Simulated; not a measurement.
The system is SnS2 (Berndtite-2T).

```
Sn S
1.0
     3.63900    0.00000    0.00000
    -1.81950    3.15147    0.00000
     0.00000    0.00000    5.86800
Sn S
1 2
Direct
  0.00000 0.00000 0.00000
  0.66667 0.33333 0.75000
  0.33333 0.66667 0.25000
```

Base run:

| Item | Value |
| --- | --- |
| Program | unnamed code |
| Functional | PBEsol |
| Potentials or basis | built-in PAW |
| Cutoff | 420 eV (not typed: the program's choice for these potentials) |
| k mesh | 8 × 8 × 5 |
| Occupations | fermi-dirac, width 0.05 eV |
| Spin | no spin polarisation |

Its results: band gap on the k mesh 1.37 eV, indirect (least direct gap 1.87 eV); pressure 1.2 GPa.

Task: After a change of settings the same cell gave: band gap on the k mesh 1.28 eV, indirect (least direct gap 1.72 eV); pressure -0.7 GPa. Which change was it?
A. functional from PBEsol to B3LYP; k mesh from 8 × 8 × 5 to 4 × 4 × 3
B. functional from PBEsol to r2SCAN0; cutoff from 420 eV (not typed: the program's choice for these potentials) to 500 eV (not typed: the program's choice for these potentials); k mesh from 8 × 8 × 5 to 4 × 4 × 3
C. functional from PBEsol to BLYP
D. functional from PBEsol to LDA

Result: D.

LDA binds more tightly than PBEsol, so the same cell stands under less pressure.

Caveats: spin-orbit coupling is left out, which moves the levels of the heavy elements; the PAW data sets come from PBE, with cores solved anew for the run's functional, which leaves a small shift of forces and pressure; this functional lacks dispersion, which binds the layers, so the pressure and a relaxed spacing across them are unreliable (some runs).

Run times: 13 timed runs behind this (inputs of 3 atoms) took 2.7 s to 7.6 min of wall time each (median 7.8 s), on 2 threads of Intel Xeon at 2.5 GHz (Skylake/Cascade Lake). Among them: PBE single point (5 runs), 2.7 to 4.7 s each; PBE band structure, 7.4 s; PBEsol band structure, 7.8 s; LDA band structure, 8.6 s; B3LYP band structure, 5.2 min; r2SCAN0 band structure, 7.6 min. The times give a sense of scale, and aren't a controlled comparison. The hosts were shared, so the times are rough. The program was a development build.
